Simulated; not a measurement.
A relaxation of cell and atoms of PtS2 (P1) from a database structure with a plane-wave code, at the level PBEsol. It starts from a supercell of the PBEsol minimum, slightly strained and with each coordinate displaced at random by about 0.15 Å.

```yaml
crystal:
  lattice:
    - [7.108461275, 0.0508142184, -0.0371228144]
    - [-1.7551121168, 3.0565428907, -0.0049819656]
    - [-0.0248359882, -0.0220364038, 4.8315177003]
  atoms:
    - { symbol: Pt, position: [0.0117707759, -0.0562633617, -0.0425133871] }
    - { symbol: S, position: [0.3143435712, 0.2594311259, 0.7812107739] }
    - { symbol: S, position: [0.1759481191, 0.7754379395, 0.255684912] }
    - { symbol: Pt, position: [0.5191915163, -0.0027059714, -0.0346634482] }
    - { symbol: S, position: [0.8529784432, 0.3759548648, 0.7764395294] }
    - { symbol: S, position: [0.6526147735, 0.5885062263, 0.2478638154] }
kpoints:
  mp_grid: { grid: [6, 6, 4] }
hamiltonian:
  xc: pbesol
scf:
  occupations: { method: fermi_dirac, width: 0.05 }
relax:
  f_tol: 0.01
  cell: {}
  max_steps: 120
```

The trajectory has 8 recorded frames, each with fractional positions and then forces in eV/Å along x, y and z. The last, and any step after a large change of cell, is solved on a basis re-selected at its cell; pressure is positive in compression.

Step 1: energy 0.0 meV/atom from step 1, largest force component 8.338 eV/Å, pressure +23.06 GPa; a = 7.109 Å, b = 3.525 Å, c = 4.832 Å, α = 90.16°, β = 90.60°, γ = 119.45°
```
Pt 0.0118 0.9437 0.9575    -5.866   7.212   5.862
S  0.3143 0.2594 0.7812     3.034   3.709  -4.031
S  0.1759 0.7754 0.2557     3.255  -2.137   1.846
Pt 0.5192 0.9973 0.9653    -0.638  -2.585   2.464
S  0.8530 0.3760 0.7764    -0.107  -8.338  -5.789
S  0.6526 0.5885 0.2479     0.322   2.139  -0.352
```

Step 2: energy -634.9 meV/atom from step 1, largest force component 1.905 eV/Å, pressure -2.36 GPa; a = 7.246 Å, b = 3.600 Å, c = 4.898 Å, α = 90.28°, β = 89.61°, γ = 119.93°
```
Pt 0.0081 0.9707 0.9865    -1.905   1.570   1.115
S  0.3319 0.2938 0.7595     0.097   1.021  -0.418
S  0.1794 0.7288 0.2594     1.004  -1.810  -0.725
Pt 0.5082 0.9877 0.9890    -0.211  -0.903   0.720
S  0.8353 0.3311 0.7506     0.812  -0.936  -0.264
S  0.6640 0.6282 0.2390     0.202   1.058  -0.428
```

Step 3: energy -733.3 meV/atom from step 1, largest force component 0.744 eV/Å, pressure -1.10 GPa; a = 7.145 Å, b = 3.583 Å, c = 4.909 Å, α = 89.90°, β = 90.23°, γ = 120.07°
```
Pt 0.0070 0.9867 0.9962    -0.744   0.511   0.300
S  0.3352 0.3150 0.7536     0.051   0.356  -0.088
S  0.1723 0.6702 0.2445     0.381  -0.536  -0.218
Pt 0.5060 0.9913 0.9944    -0.065  -0.372   0.225
S  0.8377 0.3302 0.7532     0.301  -0.330  -0.041
S  0.6687 0.6470 0.2421     0.076   0.372  -0.179
```

Step 4: energy -741.8 meV/atom from step 1, largest force component 0.026 eV/Å, pressure -0.01 GPa; a = 7.130 Å, b = 3.568 Å, c = 4.897 Å, α = 90.06°, β = 90.02°, γ = 120.05°
```
Pt 0.0045 0.9901 0.9976    -0.012   0.009   0.003
S  0.3374 0.3224 0.7524     0.017   0.013  -0.025
S  0.1714 0.6573 0.2424    -0.007  -0.006   0.020
Pt 0.5045 0.9898 0.9971    -0.012   0.008   0.003
S  0.8380 0.3239 0.7525     0.002  -0.026  -0.025
S  0.6709 0.6569 0.2421     0.011   0.002   0.024
```

Step 5: energy -742.0 meV/atom from step 1, largest force component 0.015 eV/Å, pressure +0.07 GPa; a = 7.128 Å, b = 3.565 Å, c = 4.873 Å, α = 90.02°, β = 90.00°, γ = 120.00°
```
Pt 0.0044 0.9899 0.9973    -0.001   0.013   0.010
S  0.3376 0.3232 0.7510     0.012   0.003  -0.013
S  0.1712 0.6567 0.2437    -0.003   0.001   0.009
Pt 0.5045 0.9901 0.9973    -0.004   0.003   0.004
S  0.8379 0.3236 0.7510    -0.006  -0.013  -0.015
S  0.6711 0.6570 0.2438     0.001  -0.007   0.004
```

Step 6: energy -742.2 meV/atom from step 1, largest force component 0.014 eV/Å, pressure +0.07 GPa; a = 7.134 Å, b = 3.565 Å, c = 4.815 Å, α = 89.96°, β = 89.96°, γ = 119.97°
```
Pt 0.0044 0.9898 0.9971     0.004   0.008   0.010
S  0.3381 0.3241 0.7481     0.001  -0.005   0.010
S  0.1708 0.6558 0.2464     0.004   0.011  -0.003
Pt 0.5044 0.9902 0.9975     0.013  -0.001  -0.004
S  0.8379 0.3237 0.7481    -0.007  -0.003   0.001
S  0.6712 0.6567 0.2467    -0.014  -0.009  -0.014
```

Step 7: energy -742.3 meV/atom from step 1, largest force component 0.001 eV/Å, pressure -0.01 GPa; a = 7.141 Å, b = 3.570 Å, c = 4.791 Å, α = 90.01°, β = 89.95°, γ = 119.99°
```
Pt 0.0045 0.9901 0.9973     0.000   0.000   0.000
S  0.3380 0.3235 0.7475     0.001   0.000   0.000
S  0.1710 0.6566 0.2472    -0.001  -0.001   0.000
Pt 0.5045 0.9901 0.9973     0.000   0.000   0.000
S  0.8380 0.3235 0.7475     0.001   0.000   0.000
S  0.6710 0.6566 0.2472    -0.001   0.000   0.000
```

Step 8: energy -742.3 meV/atom from step 1, largest force component 0.001 eV/Å, pressure -0.01 GPa; a = 7.141 Å, b = 3.570 Å, c = 4.791 Å, α = 90.01°, β = 89.95°, γ = 119.99°
```
Pt 0.0045 0.9901 0.9973     0.000   0.000   0.000
S  0.3380 0.3235 0.7475     0.001   0.001   0.000
S  0.1710 0.6566 0.2472    -0.001  -0.001   0.000
Pt 0.5045 0.9901 0.9973     0.000   0.000   0.000
S  0.8380 0.3235 0.7475     0.001   0.000   0.000
S  0.6710 0.6566 0.2472    -0.001   0.000   0.000
```

In 7 steps the volume changed by +0.4 %; between the first SCF and the last, each on a basis chosen for its cell, the energy fell by 742 meV an atom. At the end: the symmetry is P-3m1 (No. 164, trigonal); a = 3.570 Å, c = 4.791 Å in the conventional setting, 17.63 Å³ an atom. Pt has 6 S at 2.38 Å; S has 3 Pt at 2.38 Å.

Command: `dft run input.yaml --threads 2 --pin off --max-ram 2211MiB --backend cpu --events-out ev --progress --plain --runs-dir out`.

Q: It ran on 2 threads of Intel(R) Xeon(R) Processor @ 2.50GHz (Skylake/Cascade Lake), on a shared host. About how long did it take, and what peak of host memory did it reach?

A: About 2.7 min, with a peak of 0.53 GiB.

No spin polarisation and no zero-point or thermal motion.
